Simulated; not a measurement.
**Notes on YCuO2**

```
Y O Cu
1.0
     3.56637    0.00000    0.00000
    -1.78318    3.08856    0.00000
     0.00000    0.00000   11.49216
Y O Cu
2 4 2
Direct
  0.00000 0.00000 0.00000
  0.00000 0.00000 0.50000
  0.33330 0.66670 0.09050
  0.66660 0.33330 0.59050
  0.33330 0.66670 0.40950
  0.66670 0.33340 0.90950
  0.33330 0.66670 0.25000
  0.66660 0.33330 0.75000
```

Method: PBE, with U_eff = 4.13 eV on Cu d (all-electron-ortho-atomic projectors), collinear spin; PAW, plane waves to 420 eV, 8×8×2 Γ-centred mesh, fermi-dirac occupations (width 0.0359 eV), atoms fixed.

The state carries no moments; the state need not be the lowest.

Task: Where is the largest force?

Result: The largest is on O5 (and as large on other atoms): 0.42 eV/Å, components (0.00, 0.00, 0.42). It makes 180° with the line to a nearest neighbour, Cu7 at 1.83 Å, pointing away from it.

Task: Which orbitals make up the band edges?

Result: Within 0.7 eV of the edges, the states project mainly on Cu d (48 %) and O p (41 %) below the gap and on Y d (26 %), Cu s (17 %) and O p (14 %) above it.

Task: What does the stress say?

Result: The pressure is -0.6 GPa (compression positive), so with the atoms held at these fractions the cell would first shrink. The principal stresses -1.7, -1.7, 1.5 GPa differ, so its shape would change too.

Task: Is there a gap, and of what kind?

Result: The gap is 3.08 eV, indirect or between spins (the least direct gap found is 3.18 eV).

Origin: a database entry at a rescaled volume. Caveats: the input typed no starting moments.

The run behind this (8 atoms in its input) took 3 min of wall time on one thread (processor not recorded). The program was a development build.
